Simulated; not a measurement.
CrBr2 (C2/m), DFT, PBEsol, PAW with the program's default frozen-core files, scalar-relativistic.

Command: `dft run input.yaml --threads 2 --pin off --max-ram 6144MiB --backend cpu --events-out ev --progress --plain --runs-dir out`

```yaml
crystal:
  lattice:
    - [3.744669, -1.831055, 0.0]
    - [3.744669, 1.831055, 0.0]
    - [-0.726847, 0.0, 6.465946]
  atoms:
    - { symbol: Cr, position: [0.0, 0.0, 0.0], spin: 23.0 }
    - { symbol: Br, position: [0.645774, 0.645774, 0.233228] }
    - { symbol: Br, position: [0.354226, 0.354226, 0.766772] }
magnetization:
  spin_polarized: true
  initial_magnetization: 23.0
  spin_locking: { lock_magnetization: hard }
kpoints:
  mp_grid: { grid: [10, 10, 5] }
scf:
  occupations: { method: fermi_dirac, width: 0.03 }
  max_iter: 60
  lower_state_search: "off"
hamiltonian:
  xc: pbesol
  pseudopotentials: { kind: paw }
output:
  forces: true
  stress: true
  eigenvalues: true
  write_density: true
  write_potential: true
  elf: true
  volumetric_format: npy
```

Output:

```
Warning: output.stress: scf.convergence.dr2_threshold = 1e-7 eV (the SCF's general default) is looser than the 3e-10 eV advised for a printed stress (1e-10 eV for each atom of the cell: 3). What an SCF threshold leaves in a stress goes as its square root, and in the free energy as the threshold itself, and one threshold admits the most on a small cell: of the crystals measured, under no hybrid fun …
Engine: dft
Pseudopotentials: kind: paw
Pseudopotential: Cr, paw, valence charge 14, recommended cutoff 420 eV (normal), Cr.paw
Pseudopotential: Br, paw, valence charge 7, recommended cutoff 420 eV (normal), Br.paw
Functional definition: PBEsol
  exchange = pbesol_x
  correlation = pbesol_c
Crystal: 3 atoms, lattice volume = 88.670 Å³
Basis set: ecut = 420 eV, 1723 PW (Γ), exchange–correlation on 60×60×90 points (8 copies of the dense FFT grid, shifted against one another)
Bands: 31, of which v1, the nominal top of the filled ones, is band 14 counted from 1 (13 counted from 0)
Symmetry: 4 space group operations
Space group: C2/m (ITA 12), of the structure as read, at distance tolerance 4.5e-5 Å
Magnetic group: BNS 12.58 (UNI 65), of the structure as read, at distance tolerance 4.5e-5 Å
k-points: 141 of 500
Non-local potential: Cr, projectors of the file, l = 0: 3, l = 1: 2, l = 2: 3, l = 3: 1
Non-local potential: Br, projectors of the file, l = 0: 2, l = 1: 2, l = 2: 2
PAW form: soft (Blöchl's): semilocal exchange-correlation on the pseudo side does not see the compensation charge
PAW frozen core: Cr, regenerated for the run's functional, and the local potential with it (the file was generated under x = pbe(κ = 0.804, μ = 0.2195149727645171), c = pbe(β = 0.06672455060314922))
PAW frozen core: Br, regenerated for the run's functional, and the local potential with it (the file was generated under x = pbe(κ = 0.804, μ = 0.2195149727645171), c = pbe(β = 0.06672455060314922))
PAW one-centre angular grid: Cr, 590 points (default); XC on 64 Gauss nodes
PAW one-centre angular grid: Br, 110 points (default); XC on 64 Gauss nodes
Initial density: superposition of atomic densities (chi_scale 0.1, normalization cell, long waves kept (reshape's long-wave potential 0.18 eV rms))
Starting moments: Σ|m| = 23 μB on 1 of 3 sites
Initial wavefunctions: pseudopotential atomic-orbital guess
Functional: x = pbesol(κ = 0.804, μ = 0.12345679012345678), c = pbesol(β = 0.046)
SCF iter   1: F=—  HF=-8642.055708 eV  |F-HF|=—  |Δ(HF+E_count)|=         —  Δρ=2.57e-1 (↑2.28e-1 ↓2.57e-1)  dr2=2.43e1  dr2_m=4.49e1  M=23.000 μB ∫|m|=23.000 μB  β_m=0.30  ethr=3.10e-3  ⟨swp⟩=8.4  Hψ=46254  notcnv=0
preconditioner: auto → Kerker (q_TF=auto, 2.251 Å⁻¹)  [metal: Δε(μ)=0.004 eV  Ē_g=6.088 eV  σ=0.030 eV  W_gap=0.03  n_scr=22 (ndim 8)  ℏωp=11.5 eV  f_vac=0.077  D(μ)=13.50/eV (n_scr^D=218)]
spin=Collinear: Kerker preconditioning applied to the charge; magnetization (m = ρ↑ − ρ↓) channel mixes plain (no charge-response kernel on spin).
[...]
Mixer restart at iter 15: flushing history
iter 16 met the thresholds in force, and the SCF goes on: an eigenvalue changes by 0.59 meV, over its tolerance of 0.50 meV (output.eigenvalues, Limitations)
SCF iter  16: F=-8657.443522 eV  HF=-8657.443522 eV  |F-HF|=2.20e-10  |Δ(HF+E_count)|=   4.60e-7  Δρ=1.23e-6 (↑1.38e-7 ↓1.23e-6)  dr2=5.05e-10  dr2_m=2.87e-10  M=23.000 μB ∫|m|=23.002 μB  β_m=1.00  ethr=1.00e-12  ⟨swp⟩=7.5  Hψ=52291  notcnv=0  κ⁻¹=1.0e0(r=1)
SCF iter  17: F=-8657.443522 eV  HF=-8657.443522 eV  |F-HF|=2.00e-11  |Δ(HF+E_count)|=  5.46e-11  Δρ=4.15e-7 (↑4.18e-8 ↓4.15e-7)  dr2=5.16e-11  dr2_m=3.43e-11  M=23.000 μB ∫|m|=23.002 μB  ethr=1.00e-12  ⟨swp⟩=4.4  Hψ=34710  notcnv=0
SCF 1 converged in 17 iterations: F = -8657.443522 eV  dr2 = 5.16e-11
  greatest PAW one-centre occupation: 1.000 electrons in one spin orbital (limit 2), on the Cr atom at site 0 (counted from 0), in its partial waves of l = 0
SCF converged after 17 iterations
[...]
Free energy (F): -8657.443522 eV
Harris-Foulkes:  -8657.443522 eV  (|F-HF|=2.00e-11)
Internal energy: -8657.406815 eV  (E = F + TS)
E sigma→0 (E₀):  -8657.425169 eV
Entropy (-TS):   -0.036707 eV (-12.236 meV/atom)
Fermi energy:    -11.841761 (↑ 12.839899, ↓ -36.523422) eV
--- Per-component energies (eV) ---
  E_band       = -316.177965
  E_kinetic    = 667.995978
  E_local      = -2961.708821  (includes V_loc(G=0)·N_el)
  E_nonlocal   = 235.049063
  E_hartree    = 1186.187990
  E_xc         = -664.061519
  E_vxc        = -393.174328  (∫ρ·V_xc dr)
  E_paw        = -5557.878064  (= ΣΔE_a)
  E_vpaw       = -236.716207  (= ΣTr[D̂ρ^β])
  E_aug_tail   = 0.000331  (compensation charges beyond the density's cutoff)
  E_ewald      = -1563.336315
  E_core_change = 0.344540  (= ΣΔE_core)
  E_smearing   = -0.036707  (= −TS)
  E_closure    = -0.000000  (closes the sum)
  Σ components = -8657.443522   (vs F -8657.443522, Δ=0.00e0)
--- Forces (eV/Å), atoms counted from 1 ---
  atom   1  Cr     0.00000000     0.00000000     0.00000000
  atom   2  Br     3.93522107     0.00000000     8.67909190
  atom   3  Br    -3.93522107     0.00000000    -8.67909190
  max |Σ_I F_I| component: 0.00e0 eV/Å
--- Stress (GPa, compression-positive) ---
       32.805753       0.000000      22.340957
        0.000000      75.114986       0.000000
       22.340957       0.000000      52.454264
  P = ⅓ Tr σ = 53.4583 GPa (534.583 kbar)
--- Band table (eV; the first three rows and the last of 282) ---
  k-point 0 ↑: bands = ["-73.1686", "-45.7058", "-43.9575", "-43.7182", "-18.4239", "-18.0892", "-6.0909", "-5.0258", "-4.6248", "-4.2933", "-4.1679", "-3.9833", "-1.1369", "-0.9226", "-0.7779", "-0.1340", "0.8078", "4.0267", "6.0680", "7.9847", "10.0609", "10.1363", "10.8005", "10.9043", "11.6317", "11.9042", "13.3591", "13.4082", "13.8910", "15.0144", "15.2730"]
  k-point 1 ↑: bands = ["-73.1686", "-45.7058", "-43.9575", "-43.7182", "-18.4124", "-18.1022", "-6.0133", "-5.0186", "-4.6169", "-4.3037", "-4.2653", "-4.0206", "-1.1345", "-0.9227", "-0.7751", "-0.1265", "0.8172", "4.2071", "6.0740", "7.9544", "9.9687", "10.0099", "10.5606", "11.0037", "11.3806", "11.8004", "13.5228", "13.5230", "14.2815", "14.8492", "15.2626"]
  k-point 2 ↑: bands = ["-73.1686", "-45.7058", "-43.9575", "-43.7182", "-18.3915", "-18.1254", "-5.8632", "-5.0066", "-4.5967", "-4.4789", "-4.3209", "-4.0540", "-1.1308", "-0.9229", "-0.7709", "-0.1154", "0.8323", "4.5415", "6.0570", "7.8863", "9.7653", "9.8321", "10.2836", "10.7785", "11.5533", "11.6638", "13.4996", "13.7706", "14.6660", "14.9085", "15.3831"]
  k-point 140 ↓: bands = ["-64.8225", "-36.5582", "-36.5509", "-35.9496", "-12.7416", "-12.5675", "-0.6069", "0.3107", "0.6843", "1.1572", "1.2195", "1.3247", "5.7908", "6.6418", "6.8031", "7.1491", "7.2650", "10.2679", "11.0443", "12.8960", "14.6511", "14.8028", "15.2388", "15.6680", "18.9136", "19.0403", "19.3155", "19.5161", "20.1303", "20.8107", "21.1741"]
```

Task: What is wrong with this input?

Result: The held moment exceeds what the valence shells can carry, so semicore states are emptied in one spin channel; any energy it gives is meaningless.

Timing: the run behind this (3 atoms in its input) took 57 s of wall time on 2 threads of Arm Neoverse V2, with a peak memory of 0.73 GiB. The host was shared, and the program was a development build.
